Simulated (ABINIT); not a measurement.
Mg2Ge:

```
CELL_PARAMETERS angstrom
0.00000 3.18900 3.18900
3.18900 0.00000 3.18900
3.18900 3.18900 0.00000
ATOMIC_POSITIONS crystal
Ge 0.00000 0.00000 0.00000
Mg 0.75000 0.75000 0.75000
Mg 0.25000 0.25000 0.25000
```

Base run:

* Program: ABINIT 10.8.3 (patched build)
* Functional: PBE
* Potentials or basis: JTH PAW PBE v2.0
* Cutoff: 599 eV
* k mesh: 7 × 7 × 7
* Occupations: fermi-dirac, width 0.05 eV
* Spin: no spin polarisation

Its results: band gap on the k mesh 0.29 eV, indirect (least direct gap 1.05 eV); pressure 0.8 GPa.

Task: After a change of settings the same cell gave: band gap on the k mesh 0.28 eV, indirect (least direct gap 0.91 eV); pressure -2.4 GPa. Which change was it?
A. functional from PBE to r2SCAN; cutoff from 599 eV to 707 eV; fine-grid cutoff from 1197.3 eV to 1306.15 eV
B. functional from PBE to PBEsol
C. functional from PBE to LDA; potentials or basis from JTH PAW PBE v2.0 to JTH PAW LDA v2.0

Result: C.

Caveats: the mesh misses the band edges, which the band path finds closer together.

Wall time of the runs with 3 atoms in the input: LDA band structure, 1.7 min; PBE band structure, 1.8 min; PBEsol band structure, 1.9 min; r2SCAN band structure, 8.1 min. They ran on one thread of Arm Neoverse V2. Launch command: `abinit run.abi > log 2>&1`. This isn't a like-for-like benchmark. The hosts were shared with other jobs.
